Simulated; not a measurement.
# Straining BaCuGe

Theory: DFT PBE, scalar-relativistic, plane waves, PAW. Settings: 420 eV cutoff, 12×12×8 k-mesh, Gaussian smearing of 0.10 eV, no spin polarisation.

Starting point, cell and atoms relaxed:

```xyz
3
Lattice="4.2813 0.0000 0.0000 -2.1406 3.7077 0.0000 0.0000 0.0000 4.9950" Properties=species:S:1:pos:R:3 pbc="T T T"
Ba    0.0000    0.0000    0.0000
Cu    0.0000    2.4718    2.4975
Ge    2.1406    1.2359    2.4975
```

Deformation: shear that moves c along a by the strain times its height over the a-b plane, the cell held and the atoms relaxed, all within the symmetry that the strain leaves. Energies are extrapolated to zero smearing. Stress is positive in compression, on the Cartesian axes of the cell above.

```csv
strain (%),ΔE (meV/atom),a (Å),b (Å),c (Å),σxx (GPa),σyy (GPa),σzz (GPa),σyz (GPa),σxz (GPa),σxy (GPa)
+0.0,0.0,4.281,4.281,4.995,0.02,0.02,-0.01,0.00,0.00,0.00
+2.0,0.7,4.281,4.281,4.996,0.02,0.04,0.00,0.00,-0.39,0.00
+4.0,?,4.281,4.281,4.999,?,?,?,?,?,?
```

(1) Fill in the row at +4.0 %.

Answers

(1) ΔE 2.7 meV/atom; σxx 0.02 GPa; σyy 0.08 GPa; σzz 0.04 GPa; σyz 0.00 GPa; σxz -0.77 GPa; σxy 0.00 GPa.

Wall-clock times with 3 atoms in the input, where recorded: PBE single point, 16 s; PBE relaxation (2 runs), 2.3 min each. They ran on one thread (processor not recorded). Each time covers all that its run computed. The program was a development build.
